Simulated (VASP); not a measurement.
# SiC (Moissanite 3C): single point with PBE

**The experiment to reproduce.**

From “Insight into the structural, elastic and electronic properties of a new orthorhombic 6O-SiC polytype”, 2020, pmc:7200658, for a bulk crystal of SiC: band gap 2.4 eV (indirect).

SiC (Moissanite 3C):

```xyz
2
Lattice="0.0000 2.1790 2.1790 2.1790 0.0000 2.1790 2.1790 2.1790 0.0000" Properties=species:S:1:pos:R:3 pbc="T T T"
Si    0.0000    0.0000    0.0000
C     3.2685    3.2685    3.2685
```

```json
{
 "Program": "VASP 6.6.1",
 "Task": "single point",
 "Functional": "PBE",
 "Potentials or basis": "VASP PAW PBE potentials, release 64 (Si, C)",
 "Cutoff": "520 eV",
 "k mesh": "10 × 10 × 10",
 "Occupations": "gaussian, width 0.028 eV",
 "Spin": "no spin polarisation",
 "Further INCAR settings": "ALGO = Normal; EDIFF = 1e-06; NBANDS = 11"
}
```

```yaml
Pressure: 3.2 GPa
Band_gap_on_the_k_mesh: 1.36 eV, indirect (least direct gap 4.54 eV)
```

Levels at points of the mesh, in eV from the valence-band top:
```csv
k point,band 1,band 2,band 3,band 4,band 5,band 6,band 7,band 8
"(0.00, 0.00, 0.00)",-15.40,0.00,0.00,0.00,6.23,7.31,7.31,7.31
"(0.50, 0.00, 0.00)",-11.84,-8.53,-1.05,-1.05,5.43,7.23,7.23,10.05
"(0.50, 0.50, 0.00)",-10.39,-7.79,-3.18,-3.18,1.36,4.32,14.04,14.04
```

Wall time 6.8 s on 1 thread of Intel(R) Xeon(R) Platinum 8375C CPU @ 2.90GHz (Ice Lake), with other jobs on the host, peak memory 0.13 GiB.

A measured gap of SiC is 2.4 eV (indirect; quoted in “Insight into the structural, elastic and electronic properties of a new orthorhombic 6O-SiC polytype”, 2020, pmc:7200658); the calculated 1.36 eV misses it by -1.04 eV. The value is that of PBE on a finite k mesh, which can miss the band edges, without temperature or zero-point motion. Semilocal functionals fall short of measured gaps as a rule.
